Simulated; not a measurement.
Structure: HgO (P3_221) from a database of computed structures, at its r2SCAN+rVV10 minimum. It is trigonal, P3_221 (No. 154); a = 3.567 Å, c = 8.743 Å in the conventional setting, 16.06 Å³ an atom. Hg is surrounded by 2 O at 2.04 Å; O is surrounded by 2 Hg at 2.04 Å.

```
Hg O
1.0
     3.56696    0.00000    0.00000
    -1.78348    3.08908    0.00000
     0.00000    0.00000    8.74301
Hg O
3 3
Direct
  0.75841 0.75841 0.00000
  0.24159 0.00000 0.66667
  0.00000 0.24159 0.33333
  0.46209 0.46209 0.50000
  0.53791 0.00000 0.16667
  0.00000 0.53791 0.83333
```

The questions ask for values computed with an electronic-structure code on this geometry. Calculated for a static, non-magnetic cell.

Given (12×12×4 mesh): r2SCAN gives an indirect gap of 1.59 eV, from k = (0, 0.203, -0.396) to Γ; the least direct gap is 1.74 eV at Γ–A (0.20 of the way from Γ).

**Question.** What does DDH-PBE0 give for the gap (6×6×2 mesh)?

**Answer.** The DDH-PBE0 gap is indirect, 2.47 eV (k = (0, 0.203, -0.396) to Γ), below the direct gap of 2.64 eV at Γ–A (0.20 of the way from Γ). The share of exact exchange is 0.161. The gap differs by +0.88 eV from r2SCAN's.

**Question.** How does the gap change from r2SCAN to PBE0 (6×6×2)?

**Answer.** The PBE0 gap is indirect, 3.13 eV (k = (0, 0.203, -0.396) to Γ), below the direct gap of 3.32 eV at Γ–A (0.20 of the way from Γ). The gap differs by +1.54 eV from r2SCAN's.

**Question.** What do these levels agree on?

**Answer.** Among these functionals the gap stays indirect.

Where an edge lies off the special points, it is a point of the mesh or the k point where a search put PBE's edge or least direct gap, reused for the other functionals, whose own edges may lie a little apart.

Coordinates of k points refer to the reciprocal vectors of the primitive cell of the runs.

The meshes of the hybrids are coarse, so their gaps aren't converged to the digits shown.

PBE's own run along the path (1.35 eV) came before the search for the edges and missed one, so it isn't listed. Set aside, since their points miss a band edge that the other levels read or their mesh is too coarse: LC-ωPBE.

Cost: 10 timed runs behind this (inputs of 6 atoms) took 6 s to 2 min of wall time each (median 54 s), on 4 threads of Arm Neoverse V2. Of these: PBE band structure, 9.1 s; r2SCAN single point, 14 s; PBE0 single point, 67 s; r2SCAN+rVV10 relaxation, 82 s. Launch command: `dft run input.yaml --threads 4 --pin off --max-ram 5529MiB --backend cpu --events-out ev --progress --plain --runs-dir out`. This isn't a like-for-like benchmark. The hosts were shared, so the times are rough. The program was a development build.
